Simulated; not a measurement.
Crystal: KCaF3.

```
Ca K F
1.0
     4.48173    0.00000    0.00000
     0.00000    4.48173    0.00000
     0.00000    0.00000    4.48173
Ca K F
1 1 3
Direct
  0.00000 0.00000 0.00000
  0.50000 0.50000 0.50000
  0.50000 0.00000 0.00000
  0.00000 0.00000 0.50000
  0.00000 0.50000 0.00000
```

The cell comes from a database or a generator and needn't be the stable form of this composition.

```yaml
Program: an electronic-structure code
Task: single point
Functional: PBE
Potentials_or_basis: built-in PAW
Cutoff: "420 eV (not typed: the program's choice for these potentials)"
k_mesh: 6 × 6 × 6
Occupations: fermi-dirac, width 0.05 eV
Spin: no spin polarisation
```

On this cell: pressure -0.2 GPa; largest force zero by symmetry; band gap on the k mesh 6.14 eV, indirect (least direct gap 6.32 eV).

The same run follows on a disturbed copy (atoms moved at random, drawn with an rms of 0.05 Å):

```
Ca K F
1.0
     4.48173    0.00000    0.00000
     0.00000    4.48173    0.00000
     0.00000    0.00000    4.48173
Ca K F
1 1 3
Cartesian
  0.0120 -0.0212 0.0024
  2.2377 2.2417 2.3003
  2.2513 0.0195 -0.0484
  0.0468 0.0005 2.2483
  0.0003 2.2087 0.0023
```

What does the disturbed cell give?

The energy moves by +0.7 meV/atom; pressure -0.1 GPa; largest force 0.153 eV/Å; band gap on the k mesh 6.14 eV, indirect (least direct gap 6.31 eV).

Forces on the atoms (eV/Å):
```
Ca  -0.011 -0.012  0.054
K   -0.007 -0.039  0.010
F    0.029 -0.054  0.011
F   -0.013 -0.048 -0.069
F    0.002  0.153 -0.006
```

A k mesh can miss the band edges.

Of two timed runs behind this (PBE single point; inputs of 5 atoms), the shorter took 1.6 s of wall time and the longer 11 s, on 2 threads of Arm Neoverse V1. Launch command: `dft run input.yaml --threads 2 --pin off --max-ram 5120MiB --backend cpu --events-out ev --progress --plain --runs-dir out`. The hosts were shared with other jobs. The program was a development build.
